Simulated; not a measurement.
**Ge2Mo: estimating a transition pressure**

Method: DFT PBE, scalar-relativistic, plane waves, PAW. Settings: cutoff 420 eV, Γ-centred meshes spaced at most about 0.3 Å⁻¹, and about 0.25 Å⁻¹ or finer for metals (2π included), Gaussian smearing. No spin polarisation.

Temperature and zero-point effects are left out. All cells are relaxed at this level.

```tsv
form	space group	conventional cell	V (Å³/atom)	E over A (meV/atom)
A	Pnma (No. 62)	a = 6.401 Å, b = 3.477 Å, c = 8.638 Å	16.02	0
B	I4/mmm (No. 139)	a = 3.337 Å, c = 8.287 Å	15.38	21
```

Question: Estimate the pressure at which B overtakes A in enthalpy, neglecting compression.

Answer: With H = E + PV and fixed volumes, the enthalpies cross at P = ΔE/(V_A − V) for a denser form of volume V). For B: 0.021 eV / 0.64 Å³ = 0.0328 eV/Å³ = 5.3 GPa. (1 eV/Å³ = 160.2 GPa.) The more open form is usually the softer one, so ΔV shrinks under load and the true crossing tends to lie higher; dense phases that weren't computed may step in before it.

Question: How much more entropy per atom would B need to be favoured over A at 300 K and zero pressure?

Answer: ΔS = ΔE/T = 0.021 eV / 300 K, and with k_B = 8.617×10⁻⁵ eV/K that is 0.8 k_B per atom. Vibrational entropies of polymorphs differ by a few tenths of k_B per atom as a rule, so this is out of reach.

Origin: A, reached from a cell as deposited in COD, among other starts; B, reached from a Materials Project cell. For metals, differences of a few meV/atom aren't resolved.
